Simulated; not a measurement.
**YTiGe: hydrostatic pressure series**

The calculation used DFT PBEsol, scalar-relativistic, plane waves, PAW. Settings: 420 eV cutoff, 12×12×12 k-mesh, Gaussian smearing of 0.10 eV, no spin polarisation.

The relaxed crystal:

```
CELL_PARAMETERS angstrom
-1.99516 1.99516 7.65370
1.99516 -1.99516 7.65370
1.99516 1.99516 -7.65370
ATOMIC_POSITIONS crystal
Y 0.32598 0.32598 0.00000
Y 0.67402 0.67402 0.00000
Ti 0.50000 0.00000 0.50000
Ti 0.00000 0.50000 0.50000
Ge 0.12220 0.12220 0.00000
Ge 0.87780 0.87780 0.00000
```

Cell and atoms are relaxed at each pressure within the symmetry of the start, at zero temperature, so transitions that lower the symmetry aren't seen. The k-mesh given is that at zero pressure and may differ at others. a, b and c are the lengths of the cell vectors above.

| P (GPa) | V (Å³/atom) | V/V0 | a (Å) | b (Å) | c (Å) |
| --- | --- | --- | --- | --- | --- |
| -1 | 20.54 | 1.011 | 8.184 | 8.184 | 8.184 |
| 0 | 20.31 | 1.000 | 8.157 | 8.157 | 8.157 |
| 1 | 20.09 | 0.989 | 8.131 | 8.131 | 8.131 |
| 4 | 19.51 | 0.960 | 8.065 | 8.065 | 8.065 |
| 12 | 18.25 | 0.898 | 7.932 | 7.932 | 7.932 |
| 25 | 16.80 | 0.827 | 7.783 | 7.783 | 7.783 |

**Question.** What bulk modulus and pressure derivative fit these points?

**Answer.** A third-order Birch–Murnaghan fit gives B0 = 91 GPa and B0' = 4.0.

Timing: 6 of the runs behind this (inputs of 6 atoms) took 3.1 to 6.1 min of wall time each (median 3.4 min), on one thread of Arm Neoverse V2. Of these: PBEsol cell relaxation, 3.8 min. Launch command: `dft run input.yaml --threads 1 --pin off --max-ram 2560MiB --backend cpu --events-out ev --progress --plain --runs-dir out`. The hosts were shared, and the program was a development build.
